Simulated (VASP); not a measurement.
Wanted: the native input for a VASP 6.6.1 run.

| Item | Value |
| --- | --- |
| Task | single point |
| Functional | PBEsol |
| Potentials or basis | VASP PAW PBE potentials, release 64 (Li_sv, S) |
| Cutoff | 520 eV |
| k mesh | 8 × 8 × 8 |
| Occupations | gaussian, width 0.05 eV |
| Spin | no spin polarisation |
| Dipole correction | no |
| Further INCAR settings | ALGO = Normal; EDIFF = 1e-07; NBANDS = 13 |

The structure of Li2S lies in POSCAR:

```
Li2S
1.0
    0.0000000000      2.6256800000      2.8540000000
    2.6256800000      0.0000000000      2.8540000000
    2.6256800000      2.6256800000      0.0000000000
Li S
2 1
Direct
    0.2500000000      0.2500000000      0.2500000000
    0.7500000000      0.7500000000      0.7500000000
    0.0000000000      0.0000000000      0.0000000000
```

The cell isn't the ideal one: strain -0.080 along x and y, +0.000 along z, atoms carried along.

The input as run:

INCAR

```
SYSTEM = Li2S
PREC     = Accurate       ! precision mode
ENCUT    = 520            ! plane-wave cutoff, eV
EDIFF    = 1E-7           ! SCF threshold, eV
ISMEAR   = 0              ! smearing method
SIGMA    = 0.05           ! smearing width, eV
LREAL    = .False.        ! projectors in reciprocal space
LASPH    = .True.         ! aspherical terms in the spheres
NELM     = 60             ! most SCF steps
ALGO     = Normal         ! electronic algorithm
ISIF     = 2              ! what is computed and relaxed
LWAVE    = .False.        ! write WAVECAR
LCHARG   = .False.        ! write CHGCAR
GGA      = PS             ! functional
NBANDS   = 13             ! bands
```

KPOINTS

```
regular mesh
0
Gamma
  8 8 8
  0 0 0
```

Potentials or basis: VASP PAW PBE potentials, release 64 (Li_sv, S).

Launch:

```bash
$ cat potpaw_PBE.64/Li_sv/POTCAR potpaw_PBE.64/S/POTCAR > POTCAR
$ mpirun -np 1 vasp_std > vasp.out
```

Results of the run:

```
Band gap on the k mesh : 2.80 eV, indirect (least direct gap 4.84 eV)
```

It took 20 s on 1 thread of Intel(R) Xeon(R) Platinum 8559C (Emerald Rapids) (shared host), peak memory 0.16 GiB.
